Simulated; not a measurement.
# C6H7N: geometry optimisation

What geometry does C6H7N take? Wanted for C6H7N: a geometry optimisation. SMILES: Nc1ccccc1.

Computed with the Python package of the program. Level of theory: PBE0/6-31G*.

## 1. The system

Bond lengths: N1–C2 1.400 Å, C2–C3 1.397 Å, C3–C4 1.397 Å, C4–C5 1.393 Å, C5–C6 1.393 Å, C2–C7 1.397 Å, C6–C7 1.398 Å, N1–H8 1.015 Å, N1–H9 1.015 Å, C3–H10 1.087 Å, C4–H11 1.087 Å, C5–H12 1.087 Å, C6–H13 1.087 Å, C7–H14 1.086 Å. Angles (14 of 21 angles, heavy atoms first): N1–C2–C3 120.3°, N1–C2–C7 120.3°, C3–C2–C7 118.6°, C2–C3–C4 120.7°, C3–C4–C5 120.0°, C4–C5–C6 119.7°, C5–C6–C7 120.0°, C2–C7–C6 120.7°, C2–N1–H8 113.6°, C2–N1–H9 113.6°, C2–C3–H10 120.2°, C4–C3–H10 119.1°, C3–C4–H11 119.9°, C5–C4–H11 120.1°.

No structure file is read: the coordinates are typed or built in the script.

## 2. The code

File run_opt.py:

```python
'''Geometry optimisation of C6H7N.'''

import dft as az
import numpy as np

BASIS_SET = '6-31G*'
FUNCTIONAL = 'pbe0'


def main() -> None:
    geometry_ang = [
        ('N', (2.272, -0.3569, 0.3172)),
        ('C', (0.914, -0.1186, 0.0727)),
        ('C', (0.307, 1.0475, 0.5464)),
        ('C', (-1.0702, 1.2415, 0.4105)),
        ('C', (-1.8601, 0.2487, -0.1643)),
        ('C', (-1.2744, -0.943, -0.5846)),
        ('C', (0.1034, -1.1315, -0.4462)),
        ('H', (2.6848, -1.0394, -0.3104)),
        ('H', (2.8278, 0.4896, 0.3861)),
        ('H', (0.9036, 1.8181, 1.0268)),
        ('H', (-1.5256, 2.1613, 0.767)),
        ('H', (-2.9321, 0.395, -0.2654)),
        ('H', (-1.8896, -1.7328, -1.0069)),
        ('H', (0.5392, -2.0796, -0.7488)),
    ]
    system = az.Crystal.molecule()
    for symbol, xyz in geometry_ang:
        system = system.atom(symbol, xyz)

    calculation = system.calculation()
    calculation = calculation.basis(gaussian=BASIS_SET).functional(FUNCTIONAL)
    symbols = [site.symbol for site in system.cartesian_sites]
    start = np.array([site.position_ang for site in system.cartesian_sites], dtype=float)
    def progress(event):
        if event['event'] == 'relax_step':
            row = event['data']
            print(f'step {row["step"]:3d}  E = {row["lagrangian_ev"]:.6f} eV  largest force component {row["allowed_force_max_ev_ang"]:.4f} eV/A')


    rep = calculation.relax(force_tolerance=0.005).session().plan().execute(on_event=progress).report
    end = np.array(rep['positions_ang'])

    print(f'E = {rep["free_energy_ev"]:.6f} eV = {rep["free_energy_ev"] / 27.211386246:.7f} Ha')
    print('converged:', rep['converged'], ' doubts:', rep['published_state_doubts'] or 'none')

    print('final positions (A) and the move of each atom')
    for symbol, xyz, old in zip(symbols, end, start):
        print(f'{symbol:2s} {xyz[0]:10.5f} {xyz[1]:10.5f} {xyz[2]:10.5f}   {np.linalg.norm(xyz - old):7.4f}')
    with open('c6h7n_opt.xyz', 'w') as handle:
        handle.write(f'{len(symbols)}\nrelaxed C6H7N\n')
        handle.writelines(f'{s:2s} {x:11.6f} {y:11.6f} {z:11.6f}\n' for s, (x, y, z) in zip(symbols, end))


if __name__ == '__main__':
    main()
```

## 3. What the engine is handed

The engine receives this input:

```yaml
crystal:
  periodic: [false, false, false]
  atoms:
    - { symbol: "N", position_ang: [2.272, -0.3569, 0.3172] }
    - { symbol: C, position_ang: [0.914, -0.1186, 0.0727] }
    - { symbol: C, position_ang: [0.307, 1.0475, 0.5464] }
    - { symbol: C, position_ang: [-1.0702, 1.2415, 0.4105] }
    - { symbol: C, position_ang: [-1.8601, 0.2487, -0.1643] }
    - { symbol: C, position_ang: [-1.2744, -0.943, -0.5846] }
    - { symbol: C, position_ang: [0.1034, -1.1315, -0.4462] }
    - { symbol: H, position_ang: [2.6848, -1.0394, -0.3104] }
    - { symbol: H, position_ang: [2.8278, 0.4896, 0.3861] }
    - { symbol: H, position_ang: [0.9036, 1.8181, 1.0268] }
    - { symbol: H, position_ang: [-1.5256, 2.1613, 0.767] }
    - { symbol: H, position_ang: [-2.9321, 0.395, -0.2654] }
    - { symbol: H, position_ang: [-1.8896, -1.7328, -1.0069] }
    - { symbol: H, position_ang: [0.5392, -2.0796, -0.7488] }
basis:
  gaussian:
    orbitals: "6-31G*"
hamiltonian:
  xc: pbe0
relax:
  f_tol: 0.005
```

## 4. Running it

Launch:

```bash
python run_opt.py
```

Q: Predict the main results. Wanted: total energy; dipole moment; moves of the relaxation; energy gained; last largest force component.

**Answer**, as computed:

```
                    quantity          value
                total energy  -7816.7159 eV
               dipole moment         1.75 D
     moves of the relaxation              7
               energy gained       0.034 eV
last largest force component    0.0005 eV/Å
```

What this shows: The relaxation took 7 moves; the largest shift is 0.060 Å, of atom 2 (C). Measured dipole moment of C6H7N: 1.53 D (NIST CCCBDB Release 22 (SRD 101), experimental dipoles). This calculation gives 1.75 D (+14.4 %). The end point is the stationary point reached from this start; no frequency run checks that it is a minimum, and the basis set is modest.

**Sources of the measured values.**

From NIST CCCBDB Release 22 (SRD 101), experimental dipoles, for the gas of C6H7N: dipole moment 1.53 D.

Timing: of two timed runs behind this (inputs of 14 atoms), the shorter took 77 s of wall time and the longer 78 s, on one thread of Arm Neoverse V1. The hosts were shared with other jobs. The program was a development build.
